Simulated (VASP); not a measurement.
# SnS₂: deformation potentials

SnS₂, P-3m1 (no. 164), 3 atoms in the cell. PBE, strained cells; PAW potentials Sn_d, S (PBE set).

Relative volume step: 0.01.

## Input

INCAR.step1:
```
ALGO = Normal
EDIFF = 1E-7
EDIFFG = -0.005
ENCUT = 390
IBRION = 2
ISIF = 3
ISMEAR = 0
KPAR = 4
LASPH = T
LCHARG = F
LREAL = F
LWAVE = F
NELM = 100
NSW = 30
PREC = Accurate
SIGMA = 0.05
```

INCAR.step2, as INCAR.step1 but for:
```
- EDIFF = 1E-7
- ENCUT = 390
- ISIF = 3
- NSW = 30
+ EDIFF = 1E-6
+ ENCUT = 420
+ NSW = 15
```

KPOINTS.step1:
```
k-points
0
Gamma
  7 7 4
```

KPOINTS.step2:
```
Automatic mesh
0
Gamma
  10 10 6
  0 0 0
```

POSCAR.step1:
```
SnS2
1.0
    3.6390000000      0.0000000000      0.0000000000
   -1.8195000000      3.1514664400      0.0000000000
    0.0000000000      0.0000000000      5.8680000000
Sn S
1 2
Direct
    0.0000000000      0.0000000000      0.0000000000
    0.6666666700      0.3333333300      0.7500000000
    0.3333333300      0.6666666700      0.2500000000
```

POSCAR.step2:
```
SnS2
1.0
    3.7000845976      0.0000000000      0.0000000000
   -1.8500422988      3.2043672531      0.0000000000
    0.0000000000      0.0000000000      6.5256076638
Sn S
1 2
Direct
    0.0000000000      0.0000000000      0.0000000000
    0.6666666700      0.3333333300      0.7735881350
    0.3333333300      0.6666666700      0.2264118650
```

POSCAR.step3:
```
SnS2
1.0
    3.7123773278      0.0000000000      0.0000000000
   -1.8561886639      3.2150130697      0.0000000000
    0.0000000000      0.0000000000      6.5472875828
Sn S
1 2
Direct
    0.0000000000      0.0000000000      0.0000000000
    0.6666666700      0.3333333300      0.7735881350
    0.3333333300      0.6666666700      0.2264118650
```

POSCAR.step4:
```
SnS2
1.0
    3.6877096403      0.0000000000      0.0000000000
   -1.8438548201      3.1936502257      0.0000000000
    0.0000000000      0.0000000000      6.5037827260
Sn S
1 2
Direct
    0.0000000000      0.0000000000      0.0000000000
    0.6666666700      0.3333333300      0.7735881350
    0.3333333300      0.6666666700      0.2264118650
```

Commands (each step's output is kept before the next begins):
```
cat potpaw_PBE.64/Sn_d/POTCAR potpaw_PBE.64/S/POTCAR > POTCAR
cp INCAR.step1 INCAR
cp KPOINTS.step1 KPOINTS
cp POSCAR.step1 POSCAR
mpirun -np 8 vasp_std > vasp.out
rm WAVECAR CHG
cp INCAR.step2 INCAR
cp KPOINTS.step2 KPOINTS
cp POSCAR.step2 POSCAR
mpirun -np 8 vasp_std > vasp.out
rm WAVECAR CHG
cp POSCAR.step3 POSCAR
mpirun -np 8 vasp_std > vasp.out
rm WAVECAR CHG
cp POSCAR.step4 POSCAR
mpirun -np 8 vasp_std > vasp.out
```

## Result

- Gap against ln V (eV): 0.90
- Direct gap at Γ against ln V (eV): -2.37
- Gap under pressure, all axes scaled alike (meV/GPa): -28.9
- Gap on the mesh run (eV): 1.536
- Modulus for equal scaling of all axes (GPa): 31

VASP 6.6.1 took 216 s on 8 cores (Intel Xeon Platinum 8259CL @ 2.50GHz (Skylake/Cascade Lake)), a shared host.
